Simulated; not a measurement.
**SiGe: the effect of target pressure**

The system is SiGe.

```
Ge Si
1.0
     3.90445    0.00000    0.00000
    -1.95223    3.38135    0.00000
     0.00000    0.00000    6.45078
Ge Si
2 2
Direct
  0.33333 0.66667 0.00039
  0.66667 0.33333 0.50039
  0.33333 0.66667 0.37461
  0.66667 0.33333 0.87461
```

The cell comes from a database or a generator and needn't be the stable form of this composition.

Alike in all runs:

| Quantity | Value |
| --- | --- |
| Program | unnamed code |
| Task | relaxation of cell and atoms |
| Functional | PBEsol |
| Potentials or basis | built-in PAW |
| Cutoff | 420 eV (not typed: the program's choice for these potentials) |
| k mesh | 8 × 8 × 4 |
| Occupations | fermi-dirac, width 0.05 eV |
| Spin | no spin polarisation |

Each run relaxes the cell or the atoms first.

```csv
target pressure,relaxed volume (Å³/atom),gap on the mesh (eV)
0 GPa,21.22,0.34
2 GPa,20.73,0.31
5 GPa,20.10,0.25
10 GPa,?,?
20 GPa,17.91,none
30 GPa,16.92,none
```

What does the run with target pressure 10 GPa give?

Relaxed volume 19.22 Å³/atom; gap on the mesh 0.16 eV.

Worked out: In Murnaghan's law V^(-B') rises as a straight line in P. The other rows fit best with B' = 3.8, V0 = 21.22 Å³/atom and B0 = 84 GPa, which gives 19.23 Å³/atom at 10 GPa, against the run's 19.22.

Caveats: the plane-wave basis is chosen anew once the cell has moved, so the energies of steps on either side of that aren't comparable; the PAW data sets come from PBE, with cores solved anew for the run's functional, which leaves a small shift of forces and pressure; the volume moved by over 15 % (some runs).

A k mesh can miss the band edges.

A gap of «none» marks a metal or a gap under the smearing width.

Run times: 6 timed runs behind this (PBEsol cell relaxation; inputs of 4 atoms) needed 10 to 21 s of wall time each (median 14 s), on 2 threads of Arm Neoverse V2. Launch command: `dft run input.yaml --threads 2 --pin off --max-ram 5632MiB --backend cpu --events-out ev --progress --plain --runs-dir out`. The hosts were shared, and the program was a development build.
